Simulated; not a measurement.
A plane-wave DFT run (scalar-relativistic PAW potentials unless the input names others): input and command.

```yaml
crystal:
  lattice:
    - [3.0989375616, 0.0, 0.0]
    - [-1.5494687808, 2.6837586531, 0.0]
    - [0.0, 0.0, 4.441277224]
  atoms:
    - { symbol: Mg, position: [0.0, 0.0, 0.0] }
    - { symbol: H, position: [0.3333333333, 0.6666666667, 0.452488063] }
    - { symbol: H, position: [0.6666666667, 0.3333333333, 0.547511937] }
    - { symbol: O, position: [0.3333333333, 0.6666666667, 0.2325115966] }
    - { symbol: O, position: [0.6666666667, 0.3333333333, 0.7674884034] }
basis:
  ecutwfc: 420
kpoints:
  mp_grid: { grid: [9, 9, 6] }
hamiltonian:
  xc: lda
  hubbard: { sites: [{ species: H, l: f, u_eff: 30.0 }] }
scf:
  occupations: { method: fixed }
  max_iter: 50
output:
  forces: true
  eigenvalues: true
  stress: true
relax:
  adjacent_minimum: "off"
  f_tol: 0.001
  max_steps: 60
  cell: { stress_tol: 0.02, p_target: 3.0 }
```

```bash
dft run input.yaml --threads 1 --pin off --max-ram 1228MiB --backend cpu --events-out ev --progress --plain --runs-dir out
```

Problem. What is wrong with this input?

Solution. The program refuses it, because of a U on a shell that isn't there (hamiltonian.hubbard: not typed → {"sites": [{"species": "H", "l": "f", "u_eff": 30.0}]}). Without that key it is accepted.

Abridged log:
```
Error: inconsistent input (hamiltonian.hubbard.sites[].l, hamiltonian.hubbard.sites[].shell): the file of H doesn't list 4f, and it can't be added: PBE doesn't bind the shell 4f of the free atom, whose level lies at +1.14 eV. Type an atom or ion with it (hamiltonian.pseudopotentials.projection_atoms), take another file or name another shell
```